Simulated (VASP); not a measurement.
# BeSe (F-43m) in VASP: further runs

Aim: see how the results for BeSe move with the level of theory and the settings. Levels: PBE+D2, PBE+TS. Tasks: Berry-phase polarisation, band structure.

All numbers are computed with VASP 6.6.1; they aren't measurements. Logs are shortened: lines on timing, memory, paths and dates and some standing lists are left out, and cuts for length are marked.

**1. The crystal as given**

It takes space group F-43m (No. 216, cubic). Conventional cell: a = 5.070 Å, b = 5.070 Å, c = 5.070 Å, α = 90.00°, β = 90.00°, γ = 90.00°. Around Se (site symmetry -43m) lie 4 Be at 2.20 Å. Be (site symmetry -43m) is surrounded by 4 Se at 2.20 Å.

**2. Berry-phase polarisation, PBE+D2**

File INCAR:

```
PREC = Accurate
ENCUT = 520
EDIFF = 1E-6
ISMEAR = -1
SIGMA = 0.05
LREAL = False
LASPH = True
NELM = 100
ALGO = Normal
ISIF = 2
LWAVE = False
LCHARG = False
GGA = PE
IVDW = 1
LCALCPOL = True
```

File KPOINTS:

```
Automatic mesh
0
Gamma
  9 9 9
```

File POSCAR:

```
BeSe
1.0
    0.0000000000      2.5350000000      2.5350000000
    2.5350000000      0.0000000000      2.5350000000
    2.5350000000      2.5350000000      0.0000000000
Se Be
1 1
Direct
    0.7500000000      0.7500000000      0.7500000000
    0.0000000000      0.0000000000      0.0000000000
```

Potentials or basis: VASP PAW PBE potentials, release 64 (Se, Be).

Started as:

```bash
$ cat potpaw_PBE.64/Se/POTCAR potpaw_PBE.64/Be/POTCAR > POTCAR
$ mpirun -np 1 vasp_std > vasp.out
```

OUTCAR:

```text
PREC = Accurate
   ENCUT = 520
   EDIFF = 1E-6
   ISMEAR = -1
   LREAL = False
   LASPH = True
   NELM = 100
   ISIF = 2
   GGA = PE
   IVDW = 1
  IVDW =   1

 ion  position               nearest neighbor table
   1  0.750  0.750  0.750-   2 2.20   2 2.20   2 2.20   2 2.20
   2  0.000  0.000  0.000-   1 2.20   1 2.20   1 2.20   1 2.20

  LATTYP: Found a face centered cubic cell.
 ALAT       =     5.0700000000

  Lattice vectors:

 A1 = (   0.0000000000,   2.5350000000,   2.5350000000)
 A2 = (   2.5350000000,   0.0000000000,   2.5350000000)
 A3 = (   2.5350000000,   2.5350000000,   0.0000000000)

Analysis of symmetry for initial positions (statically):
=====================================================================
 Subroutine PRICEL returns:
 Original cell was already a primitive cell.

 Routine SETGRP: Setting up the symmetry group for a
 face centered cubic supercell.

 Subroutine GETGRP returns: Found 24 space group operations
 (whereof 24 operations were pure point group operations)
 out of a pool of 48 trial point group operations.

The static configuration has the point symmetry T_d .

Analysis of symmetry for dynamics (positions and initial velocities):
=====================================================================
 Subroutine PRICEL returns:
 Original cell was already a primitive cell.

 Routine SETGRP: Setting up the symmetry group for a
 face centered cubic supercell.

 Subroutine GETGRP returns: Found 24 space group operations
 (whereof 24 operations were pure point group operations)
 out of a pool of 48 trial point group operations.

The dynamic configuration has the point symmetry T_d .

 Subroutine INISYM returns: Found 24 space group operations
 (whereof 24 operations are pure point group operations),
 and found     1 'primitive' translations

----------------------------------------------------------------------------------------

                                     Primitive cell

  volume of cell :      32.5810

  direct lattice vectors                    reciprocal lattice vectors
     0.000000000  2.535000000  2.535000000    -0.197238659  0.197238659  0.197238659
     2.535000000  0.000000000  2.535000000     0.197238659 -0.197238659  0.197238659
     2.535000000  2.535000000  0.000000000     0.197238659  0.197238659 -0.197238659

  length of vectors
     3.585031381  3.585031381  3.585031381     0.341627378  0.341627378  0.341627378

  position of ions in fractional coordinates (direct lattice)
     0.750000000  0.750000000  0.750000000
     0.000000000  0.000000000  0.000000000

  ion indices of the primitive-cell ions
   primitive index   ion index
                 1           1
                 2           2

----------------------------------------------------------------------------------------

 KPOINTS: Automatic mesh

Automatic generation of k-mesh.
 Grid dimensions read from file:
 generate k-points for:    9    9    9

 Generating k-lattice:

  Cartesian coordinates                     Fractional coordinates (reciprocal lattice)
    -0.021915407  0.021915407  0.021915407     0.111111111  0.000000000  0.000000000
     0.021915407 -0.021915407  0.021915407     0.000000000  0.111111111  0.000000000
     0.021915407  0.021915407 -0.021915407     0.000000000  0.000000000  0.111111111

  Length of vectors
     0.037958598  0.037958598  0.037958598

  Shift w.r.t. Gamma in fractional coordinates (k-lattice)
     0.000000000  0.000000000  0.000000000

 Subroutine IBZKPT returns following result:
 ===========================================

 Found     35 irreducible k-points:

 Following reciprocal coordinates:
            Coordinates               Weight
  0.000000  0.000000  0.000000      1.000000
  0.111111  0.000000  0.000000      8.000000
  0.222222  0.000000  0.000000      8.000000
  0.333333  0.000000  0.000000      8.000000
  0.444444  0.000000  0.000000      8.000000
  0.111111  0.111111  0.000000      6.000000
[... 16 lines left out ...]
 -0.333333  0.333333  0.000000     12.000000
  0.444444  0.444444  0.000000      6.000000
 [... further k-points ...]
   k-points           NKPTS =     35   k-points in BZ     NKDIM =     35   number of bands    NBANDS=      8
   number of dos      NEDOS =    301   number of ions     NIONS =      2
   total plane-waves  NPLWV =  21952
   dimension x,y,z NGX =    28 NGY =   28 NGZ =   28
   dimension x,y,z NGXF=    56 NGYF=   56 NGZF=   56
   ions per type =               1   1
   NGX,Y,Z   is equivalent  to a cutoff of  12.98, 12.98, 12.98 a.u.
   NGXF,Y,Z  is equivalent  to a cutoff of  25.97, 25.97, 25.97 a.u.
 SYSTEM =  unknown system
   PREC   = accura    normal or accurate (medium, high low for compatibility)
   ISTART =      0    job   : 0-new  1-cont  2-samecut
   ICHARG =      2    charge: 1-file 2-atom 10-const
   ISPIN  =      1    spin polarized calculation?
   LNONCOLLINEAR =      F non collinear calculations
   LSORBIT =      F    spin-orbit coupling
[... 76 lines left out ...]
      5       8.5076      0.00000
      6       9.0826      0.00000
      7       9.0826      0.00000
      8       9.9093      0.00000

 k-point     3 :       0.2222    0.0000    0.0000
  band No.  band energies     occupation
      1      -9.8145      2.00000
      2       0.6969      2.00000
      3       3.2114      2.00000
      4       3.2114      2.00000
      5       8.4262      0.00000
      6       9.6241      0.00000
      7       9.6241      0.00000
      8      11.9489      0.00000

 k-point     4 :       0.3333    0.0000    0.0000
  band No.  band energies     occupation
      1      -9.3159      2.00000
      2      -1.0252      2.00000
      3       2.8600      2.00000
      4       2.8600      2.00000
      5       8.3340      0.00000
      6       9.8267      0.00000
      7       9.8267      0.00000
      8      13.4717      0.00000

 k-point     5 :       0.4444    0.0000    0.0000
  band No.  band energies     occupation
      1      -8.9127      2.00000
      2      -2.0701      2.00000
      3       2.6638      2.00000
      4       2.6638      2.00000
      5       8.2767      0.00000
      6       9.7684      0.00000
      7       9.7684      0.00000
      8      13.8826      0.00000

 k-point     6 :       0.1111    0.1111    0.0000
  band No.  band energies     occupation
      1     -10.1350      2.00000
      2       2.8409      2.00000
      3       3.2400      2.00000
      4       3.2400      2.00000
      5       8.3281      0.00000
      6       9.6105      0.00000
      7       9.6105      0.00000
      8       9.6411      0.00000

 k-point     7 :       0.2222    0.1111    0.0000
  band No.  band energies     occupation
      1      -9.8484      2.00000
      2       1.2801      2.00000
      3       2.7822      2.00000
      4       3.0001      2.00000
      5       8.3936      0.00000
      6       9.6423      0.00000
      7      10.3532      0.00000
      8      11.0776      0.00000
[... 133 lines left out ...]
 k-point    20 :       0.3333    0.3333    0.0000
  band No.  band energies     occupation
      1      -8.9810      2.00000
      2      -0.3851      2.00000
      3       1.4540      2.00000
      4       1.4540      2.00000
      5       6.9502      0.00000
      6       8.6859      0.00000
      7      13.5462      0.00000
      8      13.5462      0.00000

 k-point    21 :       0.4444    0.3333    0.0000
  band No.  band energies     occupation
      1      -8.6377      2.00000
      2      -1.0148      2.00000
      3       0.8434      2.00000
      4       1.2739      2.00000
      5       7.0293      0.00000
      6       8.7638      0.00000
      7      13.9092      0.00000
      8      14.0603      0.00000

 k-point    22 :      -0.4444    0.3333    0.0000
  band No.  band energies     occupation
      1      -8.4141      2.00000
      2      -1.2238      2.00000
      3      -0.0775      2.00000
      4       1.3829      2.00000
      5       7.4137      0.00000
      6      10.1941      0.00000
      7      13.6756      0.00000
      8      13.7290      0.00000

 k-point    23 :      -0.3333    0.3333    0.0000
  band No.  band energies     occupation
      1      -8.4596      2.00000
      2      -1.0547      2.00000
      3      -0.5353      2.00000
      4       1.7581      2.00000
      5       7.9319      0.00000
      6      12.4540      0.00000
      7      12.6990      0.00000
      8      13.3368      0.00000

 k-point    24 :       0.4444    0.4444    0.0000
  band No.  band energies     occupation
      1      -8.4348      2.00000
      2      -1.3874      2.00000
      3       1.0209      2.00000
      4       1.0209      2.00000
      5       6.3871      0.00000
      6       8.0295      0.00000
      7      15.4637      0.00000
      8      15.4637      0.00000

 [... further k-points ...]

------------------------ aborting loop because EDIFF is reached ----------------------------------------

            Ionic dipole moment: p[ion]=(    -7.60500    -7.60500    -7.60500 ) |e| Angst

 Total electronic dipole moment: p[elc]=(    -0.00513    -0.00513    -0.00513 ) |e| Angst

  DFT-D2 method for vdW energy calculation

  Number of pair interactions contributing to vdW energy:   48088

  Edisp (eV):   -0.36826

  FORCE on cell =-STRESS in cart. coord.  units (eV):
  Direction    XX          YY          ZZ          XY          YZ          ZX
  --------------------------------------------------------------------------------------
  -------------------------------------------------------------------------------------
  Total       0.87699     0.87699     0.87699     0.00000     0.00000    -0.00000
  in kB      43.12614    43.12614    43.12614     0.00000     0.00000    -0.00000
  external pressure =       43.13 kB  Pullay stress =        0.00 kB

 VOLUME and BASIS-vectors are now :
 -----------------------------------------------------------------------------
  energy-cutoff  :      520.00
  volume of cell :       32.58
      direct lattice vectors                 reciprocal lattice vectors
     0.000000000  2.535000000  2.535000000    -0.197238659  0.197238659  0.197238659
     2.535000000  0.000000000  2.535000000     0.197238659 -0.197238659  0.197238659
     2.535000000  2.535000000  0.000000000     0.197238659  0.197238659 -0.197238659

 POSITION                                       TOTAL-FORCE (eV/Angst)
 -----------------------------------------------------------------------------------
      3.80250      3.80250      3.80250        -0.000000      0.000000      0.000000
      0.00000      0.00000      0.00000         0.000000     -0.000000     -0.000000
 -----------------------------------------------------------------------------------
    total drift:                               -0.000000     -0.000000     -0.000000

  FREE ENERGIE OF THE ION-ELECTRON SYSTEM (eV)
  ---------------------------------------------------
  free  energy   TOTEN  =        -9.1912520679 eV

  energy  without entropy=       -9.1912520679  energy(sigma->0) =       -9.19125207
```

Wall time 28 s (1 thread of AMD EPYC 9R45 (Zen 5), shared host); peak memory 0.16 GiB.

What came out:

```
Dispersion energy per atom : -0.184 eV
```

Dipole moments of the cell (e·Å, modulo the quantum): ionic -7.605, -7.605, -7.605; electronic -0.005, -0.005, -0.005

**3. Band structure, PBE+TS**

File INCAR:

```
SYSTEM = BeSe
ALGO = Normal ; EDIFF = 1E-6
ENCUT = 500 ; GGA = PE
ISIF = 2 ; ISMEAR = -1
IVDW = 2 ; LASPH = .TRUE.
LCHARG = .FALSE. ; LREAL = .FALSE.
LWAVE = .FALSE. ; NBANDS = 26
NELM = 60 ; PREC = Accurate
SIGMA = 0.05
```

File BeSe.cif:

```cif
data_BeSe
_cell_length_a 5.07000000
_cell_length_b 5.07000000
_cell_length_c 5.07000000
_cell_angle_alpha 90.00000000
_cell_angle_beta 90.00000000
_cell_angle_gamma 90.00000000
_space_group_name_H-M_alt 'F-43m'
_space_group_name_Hall 'F -4 2 3'
_space_group_IT_number 216
loop_
_space_group_symop_operation_xyz
'x,y,z'
'y,-x,-z'
'-x,-y,z'
'-y,x,-z'
'x,-y,-z'
'y,x,z'
'-x,y,-z'
'-y,-x,z'
'z,x,y'
'-z,y,-x'
'z,-x,-y'
'-z,-y,x'
'-z,x,-y'
'z,y,x'
'-z,-x,y'
'z,-y,-x'
'y,z,x'
'-x,-z,y'
'-y,z,-x'
'x,-z,-y'
'-y,-z,x'
'x,z,y'
'y,-z,-x'
'-x,z,-y'
'x,y+1/2,z+1/2'
'y,-x+1/2,-z+1/2'
'-x,-y+1/2,z+1/2'
'-y,x+1/2,-z+1/2'
'x,-y+1/2,-z+1/2'
'y,x+1/2,z+1/2'
'-x,y+1/2,-z+1/2'
'-y,-x+1/2,z+1/2'
'z,x+1/2,y+1/2'
'-z,y+1/2,-x+1/2'
'z,-x+1/2,-y+1/2'
'-z,-y+1/2,x+1/2'
'-z,x+1/2,-y+1/2'
'z,y+1/2,x+1/2'
'-z,-x+1/2,y+1/2'
'z,-y+1/2,-x+1/2'
'y,z+1/2,x+1/2'
'-x,-z+1/2,y+1/2'
'-y,z+1/2,-x+1/2'
'x,-z+1/2,-y+1/2'
'-y,-z+1/2,x+1/2'
'x,z+1/2,y+1/2'
'y,-z+1/2,-x+1/2'
'-x,z+1/2,-y+1/2'
'x+1/2,y,z+1/2'
'y+1/2,-x,-z+1/2'
'-x+1/2,-y,z+1/2'
'-y+1/2,x,-z+1/2'
'x+1/2,-y,-z+1/2'
'y+1/2,x,z+1/2'
'-x+1/2,y,-z+1/2'
'-y+1/2,-x,z+1/2'
'z+1/2,x,y+1/2'
'-z+1/2,y,-x+1/2'
'z+1/2,-x,-y+1/2'
'-z+1/2,-y,x+1/2'
'-z+1/2,x,-y+1/2'
'z+1/2,y,x+1/2'
'-z+1/2,-x,y+1/2'
'z+1/2,-y,-x+1/2'
'y+1/2,z,x+1/2'
'-x+1/2,-z,y+1/2'
'-y+1/2,z,-x+1/2'
'x+1/2,-z,-y+1/2'
'-y+1/2,-z,x+1/2'
'x+1/2,z,y+1/2'
'y+1/2,-z,-x+1/2'
'-x+1/2,z,-y+1/2'
'x+1/2,y+1/2,z'
'y+1/2,-x+1/2,-z'
'-x+1/2,-y+1/2,z'
'-y+1/2,x+1/2,-z'
'x+1/2,-y+1/2,-z'
'y+1/2,x+1/2,z'
'-x+1/2,y+1/2,-z'
'-y+1/2,-x+1/2,z'
'z+1/2,x+1/2,y'
'-z+1/2,y+1/2,-x'
'z+1/2,-x+1/2,-y'
'-z+1/2,-y+1/2,x'
'-z+1/2,x+1/2,-y'
'z+1/2,y+1/2,x'
'-z+1/2,-x+1/2,y'
'z+1/2,-y+1/2,-x'
'y+1/2,z+1/2,x'
'-x+1/2,-z+1/2,y'
'-y+1/2,z+1/2,-x'
'x+1/2,-z+1/2,-y'
'-y+1/2,-z+1/2,x'
'x+1/2,z+1/2,y'
'y+1/2,-z+1/2,-x'
'-x+1/2,z+1/2,-y'
loop_
_atom_site_label
_atom_site_type_symbol
_atom_site_symmetry_multiplicity
_atom_site_Wyckoff_symbol
_atom_site_fract_x
_atom_site_fract_y
_atom_site_fract_z
_atom_site_occupancy
Se1 Se 4 c 0.2500000000 0.2500000000 0.2500000000 1
Be1 Be 4 a 0.0000000000 0.0000000000 0.0000000000 1
```

File KPOINTS:

```
k-points
0
G
  5 5 5
  0 0 0
```

File POSCAR:

```
Se Be
 1.0000000000000000
     5.0700000000000003    0.0000000000000000    0.0000000000000000
     0.0000000000000000    5.0700000000000003    0.0000000000000000
     0.0000000000000000    0.0000000000000000    5.0700000000000003
 Se  Be 
   4   4
Cartesian
  1.2675000000000001  1.2675000000000001  1.2675000000000001
  1.2675000000000001  3.8025000000000002  3.8025000000000002
  3.8025000000000002  3.8025000000000002  1.2675000000000001
  3.8025000000000002  1.2675000000000001  3.8025000000000002
  0.0000000000000000  0.0000000000000000  0.0000000000000000
  0.0000000000000000  2.5350000000000001  2.5350000000000001
  2.5350000000000001  0.0000000000000000  2.5350000000000001
  2.5350000000000001  2.5350000000000001  0.0000000000000000
```

File KPOINTS_OPT:

```
path GXMGRX,MR
20
line-mode
reciprocal
 0.0000000000  0.0000000000  0.0000000000  G
 0.0000000000  0.5000000000  0.0000000000  X

 0.0000000000  0.5000000000  0.0000000000  X
 0.5000000000  0.5000000000  0.0000000000  M

 0.5000000000  0.5000000000  0.0000000000  M
 0.0000000000  0.0000000000  0.0000000000  G

 0.0000000000  0.0000000000  0.0000000000  G
 0.5000000000  0.5000000000  0.5000000000  R

 0.5000000000  0.5000000000  0.5000000000  R
 0.0000000000  0.5000000000  0.0000000000  X

 0.5000000000  0.5000000000  0.0000000000  M
 0.5000000000  0.5000000000  0.5000000000  R
```

Potentials or basis: VASP PAW PBE potentials, release 64 (Se, Be).

Started as:

```bash
$ ase convert -i cif -o vasp BeSe.cif POSCAR
$ cat potpaw_PBE.64/Se/POTCAR potpaw_PBE.64/Be/POTCAR > POTCAR
$ mpirun -np 1 vasp_std > vasp.out
```

Wall time 2 min (1 thread of AMD EPYC 9R45 (Zen 5), shared host); peak memory 0.23 GiB.

Results (log left out):

| Property | Result |
| --- | --- |
| Free energy | -37.1487 eV |
| Pressure | 4.4 GPa |
| Band gap on the k mesh | 2.52 eV |
| Band gap along the path | 2.52 eV |
| Hirshfeld charges | Se -0.04; Be +0.04 e |
| Dispersion energy per atom | -0.232 eV |

Levels at the corners of the path, in eV from the valence-band top:
```csv
point,band 13,band 14,band 15,band 16,band 17,band 18,band 19,band 20
Γ,-2.82,0.00,0.00,0.00,2.52,2.52,2.52,4.17
X,-1.75,-1.75,-1.75,-1.75,3.73,3.73,5.86,5.86
X,-1.75,-1.75,-1.75,-1.75,3.73,3.73,5.86,5.86
M,-1.23,-1.23,-1.23,-1.23,5.10,5.10,5.10,5.10
M,-1.23,-1.23,-1.23,-1.23,5.10,5.10,5.10,5.10
Γ,-2.82,0.00,0.00,0.00,2.52,2.52,2.52,4.17
Γ,-2.82,0.00,0.00,0.00,2.52,2.52,2.52,4.17
R,-1.14,-1.14,-1.14,-1.14,4.49,4.49,4.49,4.49
R,-1.14,-1.14,-1.14,-1.14,4.49,4.49,4.49,4.49
X,-1.75,-1.75,-1.75,-1.75,3.73,3.73,5.86,5.86
M,-1.23,-1.23,-1.23,-1.23,5.10,5.10,5.10,5.10
R,-1.14,-1.14,-1.14,-1.14,4.49,4.49,4.49,4.49
```

PBE gaps usually lie below the measured ones, often by a third to a half.
